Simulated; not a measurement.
Trends among crystals of one structure type (Fm-3m)

All 4 crystals share space group Fm-3m (No. 225) and the same kinds of sites, 2 atoms in the primitive cell. They are database entries and needn't be the stable phases. The set is a selection: crystals with an unstable lattice, a very soft shear in a metal or doubtful stress slopes were left out. Cells are relaxed by PAW under the functional.

Quantity: elastic moduli (Hill averages, relaxed ions; θ_D from sound speeds over directions). Level: PBEsol, all-electron LAPW, scalar-relativistic.

```tsv
crystal	cell (conventional)	k mesh	smearing (eV)
TlBr	a = 6.560 Å	6×6×6	none
TiC	a = 4.293 Å	18×18×18	0.08
ZrC	a = 4.669 Å	18×18×18	0.10
HfC	a = 4.607 Å	16×16×16	0.05
```

**Question.** Rank them by C11, lowest first.
A. TlBr
B. TiC
C. ZrC
D. HfC

**Answer.** A (48.6 GPa), C (496 GPa), D (530 GPa), B (555 GPa).

All values:

```
crystal  B (GPa)  G (GPa)  C11 (GPa)  C44 (GPa)      ν  θ_D (K)
   TlBr     21.0      7.4       48.6        3.1  0.343     96.2
    TiC      268      188        555        172  0.215      937
    ZrC      236      170        496        156  0.209      708
    HfC      248      184        530        168  0.202      538
```

Known limits: no spin-orbit coupling on heavy atoms (TlBr, HfC); responses of metals move with mesh and smearing (TiC, ZrC, HfC).

Run times: 4 timed runs behind this (PBEsol elastic-constant; inputs of 2 atoms) took 46 s to 6.4 min of wall time each, on one thread of Arm Neoverse V1 or Arm Neoverse V2. Launch command: `dft run input.yaml --threads 1 --pin off --max-ram 2560MiB --backend cpu --events-out ev --progress --plain --runs-dir out`. The hosts were shared with other jobs. The program was a development build.
